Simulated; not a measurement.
**Calculated with an electronic-structure code: Cs₂ReCl₆, settings compared**

Input:

```yaml
crystal:
  lattice:
    - [0.0, 5.191614, 5.191614]
    - [5.191614, 0.0, 5.191614]
    - [5.191614, 5.191614, 0.0]
  atoms:
    - { symbol: Cs, position: [0.25, 0.25, 0.25] }
    - { symbol: Cs, position: [0.75, 0.75, 0.75] }
    - { symbol: Cl, position: [0.7698, 0.2302, 0.2302] }
    - { symbol: Cl, position: [0.2302, 0.7698, 0.2302] }
    - { symbol: Cl, position: [0.2302, 0.7698, 0.7698] }
    - { symbol: Cl, position: [0.7698, 0.2302, 0.7698] }
    - { symbol: Cl, position: [0.2302, 0.2302, 0.7698] }
    - { symbol: Cl, position: [0.7698, 0.7698, 0.2302] }
    - { symbol: Re, position: [0.0, 0.0, 0.0] }
  symmetry: { tolerance: 0.0003 }
kpoints:
  mp_grid: { grid: [3, 3, 3], shift: [0, 0, 0] }
magnetization:
  spin_polarized: false
scf:
  occupations: { method: fermi_dirac }
hamiltonian:
  pseudopotentials: { kind: paw }
  xc: pbe
basis:
  ecutwfc: 420
output:
  forces: true
  stress: true
  eigenvalues: true
  write_density: true
  write_potential: true
  elf: true
  volumetric_format: npy
```

Run with:

```bash
dft run input.yaml --threads 1 --pin off --max-ram 2560MiB --backend cpu --events-out ev --progress --plain --runs-dir out
```

Origin of the cell: a database entry, scaled a little.

The smearing width isn't typed, so it takes its default of 0.1 eV.

Output of this run (shortened):

```
Pseudopotentials: kind: paw
Pseudopotential: Cs, paw, valence charge 9, recommended cutoff 420 eV (normal), Cs.paw
Pseudopotential: Cl, paw, valence charge 7, recommended cutoff 420 eV (normal), Cl.paw
Pseudopotential: Re, paw, valence charge 15, recommended cutoff 420 eV (normal), Re.paw
Functional definition: PBE
  exchange = pbe_x(kappa = kappa, mu = beta*pi^2/3)
  correlation = pbe_c(beta = beta)
Crystal: 9 atoms, lattice volume = 279.858 Å³
Basis set: ecut = 420 eV, 5577 PW (Γ), exchange–correlation on 100×100×100 points (8 copies of the dense FFT grid, shifted against one another)
Bands: 47, of which v1, the nominal top of the filled ones, is band 38 counted from 1 (37 counted from 0)
Symmetry: 48 space group operations
Space group: Fm-3m (ITA 225), of the structure as read, at distance tolerance 2.0e-3 Å
[… 7 lines left out …]
Initial density: superposition of atomic densities (neutral atoms: chi_scale 0, normalization atom), corrected by the library's trained network
Functional: x = pbe(κ = 0.804, μ = 0.219515), c = pbe(β = 0.066725)
SCF iter   1: F=—  HF=-28698.066296 eV  Δρ=5.74e-4  dr2=4.63e-4  defer=1
SCF iter   2: F=—  HF=-28698.068192 eV  Δρ=2.91e-4  dr2=4.33e-4  defer=3
SCF iter   3: F=—  HF=-28698.068123 eV  Δρ=1.83e-4  dr2=2.23e-4  defer=3
SCF iter   4: F=—  HF=-28698.068114 eV  Δρ=1.38e-4  dr2=1.44e-4  defer=3
SCF iter   5: F=—  HF=-28698.068110 eV  Δρ=9.87e-5  dr2=5.01e-5  defer=3
SCF iter   6: F=—  HF=-28698.068019 eV  Δρ=3.13e-5  dr2=6.54e-6  defer=3
SCF iter   7: F=-28698.068018 eV  HF=-28698.068018 eV  Δρ=4.78e-6  dr2=6.56e-8
SCF 1 converged in 7 iterations: F = -28698.068018 eV  dr2 = 6.56e-8
SCF converged after 7 iterations
Free energy (F): -28698.068018 eV
Harris-Foulkes:  -28698.068018 eV  (|F-HF|=2.55e-8)
Internal energy: -28697.701584 eV  (E = F + TS)
E sigma→0 (E₀):  -28697.884801 eV
Entropy (-TS):   -0.366434 eV (-40.715 meV/atom)
Fermi energy:    4.475624 eV
--- Per-component energies (eV) ---
  E_band       = -571.416557
  E_kinetic    = 1786.095461
  E_local      = -4640.507304  (includes V_loc(G=0)·N_el)
  E_nonlocal   = 282.025794
  E_hartree    = 1725.406394
  E_xc         = -1391.925391
  E_vxc        = -1284.560965  (∫ρ·V_xc dr)
  E_paw        = -22747.930268  (= ΣΔE_a)
  E_vpaw       = -165.272560  (= ΣTr[D̂ρ^β])
  E_aug_tail   = 0.000464  (compensation charges beyond the density's cutoff)
  E_ewald      = -3710.866734
  E_smearing   = -0.366434  (= −TS)
  Σ components = -28698.068018   (vs F -28698.068018, Δ=0.00e0)
--- Forces (eV/Å), atoms counted from 1 ---
  atom   1  Cs     0.000000     0.000000     0.000000
  atom   2  Cs    -0.000000     0.000000     0.000000
  atom   3  Cl    -0.341300    -0.000000     0.000000
  atom   4  Cl     0.000000    -0.341300     0.000000
  atom   5  Cl     0.341300     0.000000    -0.000000
  atom   6  Cl    -0.000000     0.341300    -0.000000
  atom   7  Cl    -0.000000     0.000000    -0.341300
  atom   8  Cl     0.000000     0.000000     0.341300
  atom   9  Re    -0.000000     0.000000     0.000000
  max |Σ_I F_I| component: 1.67e-16 eV/Å
--- Stress (GPa, compression-positive) ---
       -0.367659      -0.000000      -0.000000
       -0.000000      -0.367659       0.000000
       -0.000000       0.000000      -0.367659
  P = ⅓ Tr σ = -0.3677 GPa (-3.677 kbar)
```

The same input was run again with these changes:

1. `hamiltonian.hubbard` default → { sites: [{ species: Re, l: d, u_eff: 8.0 }], double_counting: amf }
2. `crystal.symmetry` { tolerance: 0.0003 } → { detect: false }; `basis.ecutwfc` 420 → "800 eV"
3. `kpoints.mp_grid.grid` [3, 3, 3] → [2, 2, 2]; `scf.mixing.preconditioner` default → none
4. `total_charge` default → 4; `scf.max_iter` default → 75

```csv
run,end,SCF iterations,P (GPa),max force component (eV/Å),gap on mesh (eV),moment (μB),ΔE(σ→0) (meV/atom)
base,converged,7,-0.37,0.341,–,–,0
1,converged,14,0.19,0.103,–,–,–
2,converged,8,-0.37,0.342,–,–,-0.54
3,converged,7,-0.41,0.359,–,–,-3.10
4,converged,10,–,1.845,–,–,–
```

Energies are compared only where functional, datasets, charge and starting cell are the same.

Not properties of the system: run 3 (too coarse or loose: `kpoints.mp_grid.grid` = [2, 2, 2]), run 4 (a charge that the system can't hold).

Caveats of the base run: no moments, though an odd count or open d shells may carry them; no spin-orbit coupling, though heavy elements are present; the k mesh is coarse if the cell is a metal.

Run 4: charged cell with a uniform background, whose pressure depends on convention.

The base run took 7 s on 1 thread of Arm Neoverse V1, with other jobs on the host, peak memory 0.49 GiB, from the program's own first density.
